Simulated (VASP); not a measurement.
Write the native input for VASP 6.6.1 that does the following.

```yaml
Task: single point
Functional: PBEsol
Potentials_or_basis: VASP PAW PBE potentials, release 64 (Pt, Cu)
Cutoff: 520 eV
k_mesh: 7 × 7 × 7
Occupations: fermi-dirac, width 0.05 eV
Spin: no spin polarisation
Ladder: free
Further_INCAR_settings: ALGO = Normal; EDIFF = 1e-07; NBANDS = 30
```

The structure of Cu3Pt lies in POSCAR:

```
Cu3Pt
1.0
    3.7100000000      0.0000000000      0.0000000000
    0.0000000000      3.7100000000      0.0000000000
    0.0000000000      0.0000000000      3.7100000000
Pt Cu
1 3
Direct
    0.0000000000      0.0000000000      0.0000000000
    0.5000000000      0.5000000000      0.0000000000
    0.5000000000      0.0000000000      0.5000000000
    0.0000000000      0.5000000000      0.5000000000
```

One way to write it, as run:

INCAR

```
SYSTEM = Cu3Pt
  ALGO = Normal
  EDIFF = 1E-7
  ENCUT = 520
  GGA = PS
  ISIF = 2
  ISMEAR = -1
  LASPH = .TRUE.
  LCHARG = .FALSE.
  LREAL = .FALSE.
  LWAVE = .FALSE.
  NBANDS = 30
  NELM = 100
  PREC = Accurate
  SIGMA = 0.05
```

KPOINTS

```
k-points
0
G
  7 7 7
  0 0 0
```

Potentials or basis: VASP PAW PBE potentials, release 64 (Pt, Cu).

Command:

```console
$ cat potpaw_PBE.64/Pt/POTCAR potpaw_PBE.64/Cu/POTCAR > POTCAR
$ mpirun -np 1 vasp_std > vasp.out
```

It gave:

```
Pressure               : -5.7 GPa
Band gap on the k mesh : none (metal or under the smearing width)
```

Caveat: the PAW data sets were made with another functional, which shifts forces and pressure a little.

Wall time 31 s on 1 thread of Intel(R) Xeon(R) Platinum 8488C (Sapphire Rapids) (shared host), peak memory 0.17 GiB.
